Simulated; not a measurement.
## I: the effect of functional

Crystal: I.

```
I
1.0
     3.63503   -2.39502    0.00000
     3.63503    2.39502    0.00000
     0.00000    0.00000    9.79344
I
4
Direct
  0.64930 0.35070 0.38440
  0.14930 0.85070 0.11560
  0.35070 0.64930 0.61560
  0.85070 0.14930 0.88440
```

Alike in all runs:

| Item | Value |
| --- | --- |
| Program | unnamed code |
| Task | band structure |
| Potentials or basis | all-electron LAPW, scalar-relativistic |
| Cutoff | 253 eV (chosen from the basis error) |
| Basis error allowed | 0.002 eV/atom |
| k mesh | 7 × 7 × 3 |
| Occupations | fermi-dirac, width 0.05 eV |
| Spin | no spin polarisation |

```csv
functional,gap on the mesh (eV),pressure (GPa),largest force (eV/Å)
PBEsol,1.29,0.1,0.76
LDA,1.24,-0.9,0.72
r2SCAN,1.60,1.2,0.63
PBE,?,?,?
```

What does the run with functional PBE give?

gap on the mesh 1.34 eV; pressure 1.8 GPa; largest force 0.85 eV/Å.

Caveats: spin-orbit coupling is left out, which moves the levels of the heavy elements.

A k mesh can miss the band edges.

Wall-clock times with 4 atoms in the input: LDA band structure, 37 s; PBE band structure, 38 s; PBEsol band structure, 38 s; r2SCAN band structure, 41 s. They ran on 2 threads of Intel Xeon Platinum 8259CL (Skylake/Cascade Lake). This isn't a like-for-like benchmark. The hosts were shared, and the program was a development build.
